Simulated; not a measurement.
CaP2Pd2, DFT, r2SCAN, all-electron LAPW, scalar-relativistic, run on 2 threads of Arm Neoverse V2 on a shared host.

The cell is the one relaxed in the Materials Project (mp-6926), not relaxed further here; entries there can be hypothetical.

Command: `dft run input.yaml --threads 2 --pin off --max-ram 6144MiB --backend cpu --events-out ev --progress --plain --runs-dir out`

```yaml
crystal:
  lattice:
    - [-2.0777256697, 2.0777256697, 4.8353414836]
    - [2.0777256697, -2.0777256697, 4.8353414836]
    - [2.0777256697, 2.0777256697, -4.8353414836]
  atoms:
    - { symbol: Ca, position: [0.0, 0.0, 0.0] }
    - { symbol: P, position: [0.61189868, 0.61189868, 0.0] }
    - { symbol: P, position: [0.38810132, 0.38810132, 0.0] }
    - { symbol: Pd, position: [0.75, 0.25, 0.5] }
    - { symbol: Pd, position: [0.25, 0.75, 0.5] }
kpoints:
  mp_grid: { grid: [10, 10, 10] }
  band_path:
    path:
      - [0.0, 0.0, 0.0]
      - [0.0, 0.0, 0.5]
      - [0.25, 0.25, 0.25]
      - [0.0, 0.5, 0.0]
      - [0.0, 0.0, 0.0]
      - [0.5, 0.5, -0.5]
      - [0.2961596087, 0.7038403913, -0.2961596087]
      - [-0.2961596087, 0.2961596087, 0.2961596087]
      - [0.0, 0.0, 0.0]
    npoints: 14
scf:
  occupations: { method: fermi_dirac, width: 0.03 }
hamiltonian:
  xc: r2scan
  pseudopotentials: { kind: all_electron, lapw: { basis_error: 0.001 } }
output:
  forces: true
  stress: true
  eigenvalues: true
  fatbands: true
  populations: true
  dos: { projected: true, de: 0.2, e_range: [-14, 8] }
```

Problem. How large is the problem that the program sets up?

Solution. 102 irreducible k-points, 825 plane waves at Γ, 59 bands.

Problem. Estimate the wall time.

Solution. 2 min of wall time for 13 SCF iterations. Times on shared machines scatter by tens of per cent.

Problem. And the same cell and mesh by PAW (frozen-core files), asked for forces, stress, eigenvalues, efg, populations, bader, dos, write_density, write_potential, elf and the same band path, on the same hardware?

Solution. 43 s.

Problem. And the same cell and mesh by all-electron PAW (datasets made for this crystal), asked for forces, stress, eigenvalues, efg and the same band path, on the same hardware?

Solution. 57 s.
